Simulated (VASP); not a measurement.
Runs of VASP 6.6.1 on B2AsN. All rows change the cell; the cell of one of them follows. Symmetry: P-4m2, No. 115, tetragonal system. The conventional cell has a = 2.993 Å, b = 2.993 Å, c = 4.371 Å, α = 90.00°, β = 90.00°, γ = 90.00°. B (site symmetry 2mm) has 2 As at 1.81 Å and 2 N at 1.90 Å as nearest neighbours. N (site symmetry -4m2) is surrounded by 4 B at 1.90 Å. Around As (site symmetry -4m2) lie 4 B at 1.81 Å. The cell comes from a database or a generator and needn't be the stable form of this composition.

```csv
potentials or basis,cell,k mesh,smearing,gap on the mesh (eV),pressure (GPa),largest force (eV/Å)
"VASP PAW PBE potentials, release 64 (B, N, As)","P replaced by N, lengths x 0.945, strained and moved within the space group",6 × 6 × 4,gaussian 0.1 eV,none,25.5,9.03
"VASP PAW PBE potentials, release 64 (Sc_sv, P, As)","B replaced by Sc, lengths x 1.262, strained and moved within the space group",4 × 4 × 4,gaussian 0.1 eV,1.42,5.6,1.08
"VASP PAW PBE potentials, release 64 (B, N, As)","P replaced by N, lengths x 0.945, strained and moved within the space group",14 × 14 × 10,gaussian 0.1 eV,none,25.5,9.06
"VASP PAW PBE potentials, release 64 (Sc_sv, P, As)","B replaced by Sc, lengths x 1.262, strained and moved within the space group",8 × 8 × 6,gaussian 0.02 eV,1.42,(a),1.08
```

Alike in all rows: task single point; level PBE; no spin polarisation; cutoff (eV) 520.

**Question.** Estimate the missing entries.

**Answer.** (a) 5.7.

Caveats: forces of over 1 eV/Å show positions far from the minimum, so gaps and moduli don't describe the material at rest; so large a pressure means that the cell lies far from this level's equilibrium, or that cutoff or potentials fall short (some runs).

A k mesh can miss the band edges, and the runs leave out spin-orbit coupling on As.

A gap of «none» marks a metal or a gap under the smearing width.

The runs don't all hold the same shells in valence.

Run times: 4 timed runs behind this (PBE single point; inputs of 4 atoms) needed 17 s to 3.7 min of wall time each, on one MPI rank of Intel Xeon Platinum 8488C (Sapphire Rapids). Launch command: `mpirun -np 1 vasp_std > vasp.out`. The hosts were shared with other jobs, which can slow a run.
